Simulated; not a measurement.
## What is wrong with this input? (TiSi)

The input below was meant for crystalline TiSi, with PBEsol, plane waves and PAW.

```yaml
crystal:
  lattice:
    - [2.010316435, 0.0, 0.0]
    - [0.0, 0.9560624984, 1.1321641371]
    - [0.0, -0.9560624984, 1.1321641371]
  atoms:
    - { symbol: Ti, position: [0.0, 0.044836, 0.044836] }
    - { symbol: Si, position: [0.5, 0.556664, 0.556664] }
basis:
  ecutwfc: 420
kpoints:
  mp_grid: { grid: [12, 16, 16] }
hamiltonian:
  xc: pbesol
scf:
  occupations: { method: gaussian, width: 0.1 }
  max_iter: 78
output:
  forces: true
  stress: true
  eigenvalues: true
```

Command:

```bash
dft run input.yaml --threads 1 --pin off --max-ram 2560MiB --backend cpu --events-out ev --progress --plain --runs-dir out
```

Output, shortened (HF is the Harris–Foulkes energy, dr2 the density residual in eV):

```text
Bands: 12, of which v1, the nominal top of the filled ones, is band 8 counted from 1 (7 counted from 0)
Symmetry: 4 space group operations
Space group: Amm2 (ITA 38), of the structure as read, at distance tolerance 1.6e-5 Å
k-points: 511 of 3072 (time reversal used)
PAW frozen core: Ti, regenerated for the run's functional, and the local potential with it (the file was generated under x = pbe(κ = 0.804, μ = 0.2195), c = pbe(β = 0.0667))
PAW frozen core: Si, regenerated for the run's functional, and the local potential with it (the file was generated under x = pbe(κ = 0.804, μ = 0.2195), c = pbe(β = 0.0667))
Initial density: superposition of atomic densities, corrected by the library's trained network
SCF iter   1: HF=-3110.008285 eV  Δρ=3.96e0  dr2=3.38e2
SCF iter   2: HF=-2971.473550 eV  Δρ=8.01e-1  dr2=1.16e1
SCF iter   3: HF=-2962.845047 eV  Δρ=1.48e-1  dr2=3.74e-1
SCF iter   4: HF=-2962.875445 eV  Δρ=8.17e-2  dr2=1.89e-1
   ...
SCF iter   7: HF=-2962.835992 eV  Δρ=6.01e-4  dr2=3.30e-6
SCF iter   8: HF=-2962.836006 eV  Δρ=8.55e-5  dr2=1.50e-7
SCF iter   9: F=-2962.836006 eV  HF=-2962.836006 eV  Δρ=8.23e-6  dr2=1.02e-9
SCF 1 converged in 9 iterations: F = -2962.836006 eV  dr2 = 1.02e-9
  Residual-converged pass: ⟨swp⟩=1.0  max |occ|·‖R‖ = 4.7e-6 eV (tolerance 6.7e-6 eV) dr2=1.02e-9  dr2_onsite=6.41e-10  max |Δocc| = 6.6e-8
SCF converged after 9 iterations
Free energy (F): -2962.836006 eV
E sigma→0 (E₀):  -2962.834639 eV
Entropy (-TS):   -0.002734 eV (-1.367 meV/atom)
Fermi energy:    83.041780 eV
--- Forces (eV/Å), atoms counted from 1 ---
  atom   1  Ti    -0.00000000    -0.00000000     1.48090373
  atom   2  Si     0.00000000     0.00000000    -1.48100592
--- Stress (GPa, compression-positive) ---
     6923.040553      -0.000000      -0.000000
       -0.000000    8276.143943      -0.000000
       -0.000000      -0.000000    8708.835231
  P = ⅓ Tr σ = 7969.3399 GPa (79693.399 kbar)
```

Task: What is the cause?
A. Lattice vectors converted from bohr twice
B. A smearing that washes the moments out
C. A smearing wider than the gap allows
D. Cartesian positions typed as fractional ones
E. A total moment locked at a wrong value

Result: A. Every length is 0.529 of its true value, so the cell is crushed to 15 % of its volume. The cure is the vectors in angstrom.

The change to the input (which also takes the iteration limit of the reference run):

```diff
 crystal:
   lattice:
-    - [2.010316435, 0.0, 0.0]
-    - [0.0, 0.9560624984, 1.1321641371]
-    - [0.0, -0.9560624984, 1.1321641371]
+    - [3.798949, 0.0, 0.0]
+    - [0.0, 1.806697, 2.139481]
+    - [0.0, -1.806697, 2.139481]
 scf:
-  max_iter: 78
```

The mended run converges, with a pressure of -4.46 GPa, a largest force of 0.036 eV/Å, no gap. The faulty run's energy lay 66.89 eV per atom higher.

Time of the mended run: 45 s on 1 thread of Intel(R) Xeon(R) Processor @ 2.50GHz (Skylake/Cascade Lake) (shared host), peak memory 0.52 GiB.